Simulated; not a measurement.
# Si15SnO32: frames of a relaxation, Sn_Si, charge +0, atoms relaxed at the host's cell

Computed with a plane-wave PAW code (scalar-relativistic, PAW set soft_2): PBE, no spin polarisation, 420 eV cutoff, k-mesh 2×2×2.

Positions in Å and forces in eV/Å; free energies count from the last frame.

```
48
Lattice="0.000 -10.053 0.000 -10.053 0.000 0.000 5.026 5.026 -7.372" Properties=species:S:1:pos:R:3:forces:R:3 pbc="T T T" step=1 dE=8.665eV
Sn   -2.513    2.513   -3.686    0.000    0.000    0.000
Si   -5.026    0.000    0.000    0.107   -0.030   -0.075
Si   -7.539    2.513   -3.686    0.000    0.000   -0.079
Si   -5.026    5.026   -7.372   -0.030   -0.107    0.075
Si   -2.513   -2.513   -3.686    0.000    0.000    0.079
Si   -5.026   -5.026    0.000    0.030    0.107    0.075
Si   -7.539   -2.513   -3.686    0.000    0.000    0.000
Si  -10.053   -5.026    0.000   -0.107    0.030   -0.075
Si    0.000    2.513   -5.529   -0.087   -0.439    0.079
Si   -2.513    0.000   -1.843   -0.439    0.087   -0.079
Si   -5.026    2.513   -5.529    0.087    0.439    0.079
Si   -7.539    0.000   -1.843    0.003   -0.009    0.002
Si    0.000   -2.513   -5.529    0.009    0.003   -0.002
Si   -2.513   -5.026   -1.843    0.439   -0.087   -0.079
Si   -5.026   -2.513   -5.529   -0.009   -0.003   -0.002
Si   -7.539   -5.026   -1.843   -0.003    0.009    0.002
O     0.465    1.257   -6.450    0.088   -0.090   -0.168
O    -2.048   -1.257   -2.764    0.050   -0.074   -0.045
O    -4.561    1.257   -6.450    0.057   -0.051    0.021
O    -7.075   -1.257   -2.764   -0.004    0.002    0.001
O     0.465   -3.770   -6.450   -0.011    0.017    0.013
O    -2.048   -6.283   -2.764    4.752   14.329   10.502
O    -4.561   -3.770   -6.450    0.007    0.019    0.001
O    -7.075   -6.283   -2.764    0.010    0.001    0.015
O     1.257    2.978   -4.607    0.074    0.050    0.045
O    -1.257    0.465   -0.921    0.051    0.057   -0.021
O    -3.770    2.978   -4.607  -14.329    4.752  -10.502
O    -6.283    0.465   -0.921   -0.019    0.007   -0.001
O     1.257   -2.048   -4.607   -0.002   -0.004   -0.001
O    -1.257   -4.561   -0.921    0.090    0.088    0.168
O    -3.770   -2.048   -4.607   -0.001    0.010   -0.015
O    -6.283   -4.561   -0.921   -0.017   -0.011   -0.013
O    -1.257    2.048   -4.607   14.329   -4.752  -10.502
O    -3.770   -0.465   -0.921   -0.090   -0.088    0.168
O    -6.283    2.048   -4.607   -0.074   -0.050    0.045
O    -8.796   -0.465   -0.921    0.017    0.011   -0.013
O    -1.257   -2.978   -4.607    0.001   -0.010   -0.015
O    -3.770   -5.491   -0.921   -0.051   -0.057   -0.021
O    -6.283   -2.978   -4.607    0.002    0.004   -0.001
O    -8.796   -5.491   -0.921    0.019   -0.007   -0.001
O    -0.465    3.770   -6.450   -0.057    0.051    0.021
O    -2.978    1.257   -2.764   -4.752  -14.329   10.502
O    -5.491    3.770   -6.450   -0.088    0.090   -0.168
O    -8.004    1.257   -2.764   -0.010   -0.001    0.015
O    -0.465   -1.257   -6.450   -0.007   -0.019    0.001
O    -2.978   -3.770   -2.764   -0.050    0.074   -0.045
O    -5.491   -1.257   -6.450    0.011   -0.017    0.013
O    -8.004   -3.770   -2.764    0.004   -0.002    0.001
```

```
48
Lattice="0.000 -10.053 0.000 -10.053 0.000 0.000 5.026 5.026 -7.372" Properties=species:S:1:pos:R:3:forces:R:3 pbc="T T T" step=3 dE=0.536eV
Sn   -2.513    2.513   -3.686    0.000    0.000    0.000
Si   -5.064   -0.052    0.030    0.035    0.182   -0.129
Si   -7.539    2.513   -3.679    0.000    0.000    0.046
Si   -5.078    5.064   -7.402    0.182   -0.035    0.129
Si   -2.513   -2.513   -3.693    0.000    0.000   -0.046
Si   -4.974   -5.064   -0.030   -0.182    0.035    0.129
Si   -7.539   -2.513   -3.686    0.000    0.000    0.000
Si  -10.015   -4.974    0.030   -0.035   -0.182   -0.129
Si    0.112    2.446   -5.606    0.076    0.295   -0.022
Si   -2.580   -0.112   -1.766    0.295   -0.076    0.022
Si   -5.138    2.580   -5.606   -0.076   -0.295   -0.022
Si   -7.564   -0.003   -1.837    0.013   -0.017    0.001
Si    0.003   -2.538   -5.535    0.017    0.013   -0.001
Si   -2.446   -4.914   -1.766   -0.295    0.076    0.022
Si   -5.030   -2.489   -5.535   -0.017   -0.013   -0.001
Si   -7.515   -5.023   -1.837   -0.013    0.017    0.001
O     0.591    1.215   -6.529    0.341    0.152   -0.105
O    -2.053   -1.296   -2.735    0.244    0.037    0.092
O    -4.552    1.326   -6.452    0.261   -0.063    0.131
O    -7.092   -1.255   -2.760   -0.030    0.014    0.002
O     0.450   -3.818   -6.434   -0.041   -0.002   -0.010
O    -1.871   -6.111   -2.642    1.065    0.131    0.069
O    -4.593   -3.745   -6.472    0.007   -0.001   -0.080
O    -7.068   -6.285   -2.759   -0.048   -0.048    0.038
O     1.296    2.974   -4.637   -0.037    0.244   -0.092
O    -1.326    0.474   -0.919    0.063    0.261   -0.131
O    -3.941    3.155   -4.729   -0.131    1.065   -0.069
O    -6.307    0.433   -0.900    0.001    0.007    0.080
O     1.255   -2.066   -4.612   -0.014   -0.030   -0.002
O    -1.215   -4.435   -0.843   -0.152    0.341    0.105
O    -3.767   -2.042   -4.613    0.048   -0.048   -0.038
O    -6.235   -4.576   -0.938    0.002   -0.041    0.010
O    -1.085    1.871   -4.729    0.131   -1.065   -0.069
O    -3.812   -0.591   -0.843    0.152   -0.341    0.105
O    -6.323    2.053   -4.637    0.037   -0.244   -0.092
O    -8.844   -0.450   -0.938   -0.002    0.041    0.010
O    -1.259   -2.985   -4.613   -0.048    0.048   -0.038
O    -3.700   -5.500   -0.919   -0.063   -0.261   -0.131
O    -6.282   -2.960   -4.612    0.014    0.030   -0.002
O    -8.771   -5.460   -0.900   -0.001   -0.007    0.080
O    -0.474    3.700   -6.452   -0.261    0.063    0.131
O    -3.155    1.085   -2.642   -1.065   -0.131    0.069
O    -5.617    3.812   -6.529   -0.341   -0.152   -0.105
O    -8.011    1.259   -2.759    0.048    0.048    0.038
O    -0.433   -1.281   -6.472   -0.007    0.001   -0.080
O    -2.974   -3.730   -2.735   -0.244   -0.037    0.092
O    -5.476   -1.208   -6.434    0.041    0.002   -0.010
O    -7.987   -3.771   -2.760    0.030   -0.014    0.002
```

```
48
Lattice="0.000 -10.053 0.000 -10.053 0.000 0.000 5.026 5.026 -7.372" Properties=species:S:1:pos:R:3:forces:R:3 pbc="T T T" step=6 dE=0.000eV
Sn   -2.513    2.513   -3.686    0.000    0.000    0.000
Si   -5.077   -0.105    0.089   -0.001   -0.001    0.003
Si   -7.539    2.513   -3.683    0.000    0.000    0.005
Si   -5.132    5.077   -7.461   -0.001    0.001   -0.003
Si   -2.513   -2.513   -3.688    0.000    0.000   -0.005
Si   -4.921   -5.077   -0.089    0.001   -0.001   -0.003
Si   -7.539   -2.513   -3.686    0.000    0.000    0.000
Si  -10.002   -4.921    0.089    0.001    0.001    0.003
Si    0.066    2.366   -5.588    0.002    0.004   -0.001
Si   -2.661   -0.066   -1.784    0.004   -0.002    0.001
Si   -5.092    2.661   -5.588   -0.002   -0.004   -0.001
Si   -7.557   -0.019   -1.824   -0.001    0.006    0.002
Si    0.019   -2.531   -5.548   -0.006   -0.001   -0.002
Si   -2.366   -4.960   -1.784   -0.004    0.002    0.001
Si   -5.045   -2.495   -5.548    0.006    0.001   -0.002
Si   -7.521   -5.007   -1.824    0.001   -0.006    0.002
O     0.643    1.229   -6.603    0.002   -0.001   -0.002
O    -2.113   -1.252   -2.749    0.000    0.003    0.000
O    -4.478    1.357   -6.361   -0.002   -0.002   -0.003
O    -7.084   -1.266   -2.751    0.001    0.000   -0.002
O     0.437   -3.858   -6.394    0.002   -0.002   -0.001
O    -1.646   -6.154   -2.629    0.001   -0.003   -0.003
O    -4.653   -3.729   -6.532   -0.002    0.000    0.000
O    -7.133   -6.279   -2.751   -0.002    0.002   -0.001
O     1.252    2.913   -4.623   -0.003    0.000    0.000
O    -1.357    0.548   -1.011    0.002   -0.002    0.003
O    -3.899    3.380   -4.743    0.003    0.001    0.003
O    -6.323    0.373   -0.839    0.000   -0.002    0.000
O     1.266   -2.058   -4.620    0.000    0.001    0.002
O    -1.229   -4.383   -0.769    0.001    0.002    0.002
O    -3.774   -2.107   -4.621   -0.002   -0.002    0.001
O    -6.195   -4.590   -0.978    0.002    0.002    0.001
O    -1.128    1.646   -4.743   -0.003   -0.001    0.003
O    -3.797   -0.643   -0.769   -0.001   -0.002    0.002
O    -6.278    2.113   -4.623    0.003    0.000    0.000
O    -8.884   -0.437   -0.978   -0.002   -0.002    0.001
O    -1.253   -2.920   -4.621    0.002    0.002    0.001
O    -3.669   -5.574   -1.011   -0.002    0.002    0.003
O    -6.292   -2.968   -4.620    0.000   -0.001    0.002
O    -8.756   -5.399   -0.839    0.000    0.002    0.000
O    -0.548    3.669   -6.361    0.002    0.002   -0.003
O    -3.380    1.128   -2.629   -0.001    0.003   -0.003
O    -5.669    3.797   -6.603   -0.002    0.001   -0.002
O    -7.946    1.253   -2.751    0.002   -0.002   -0.001
O    -0.373   -1.297   -6.532    0.002    0.000    0.000
O    -2.913   -3.774   -2.749    0.000   -0.003    0.000
O    -5.463   -1.169   -6.394   -0.002    0.002   -0.001
O    -7.994   -3.761   -2.751   -0.001    0.000   -0.002
```

Run times: 4 timed runs behind this (inputs of 6 to 48 atoms) took 4.8 to 74 s of wall time each, on 8 threads of Intel Xeon at 2.5 GHz (Skylake/Cascade Lake). Among them: PBE single point (48 atoms), 9.2 s; PBE cell relaxation (6 atoms), 19 s; PBE relaxation (48 atoms), 74 s. Launch command: `dft run input.yaml --threads 8 --pin off --max-ram 16384MiB --backend cpu --events-out ev --progress --plain --runs-dir out`. Each time covers all that its run computed. The machines were shared with other jobs. The program was a development build.
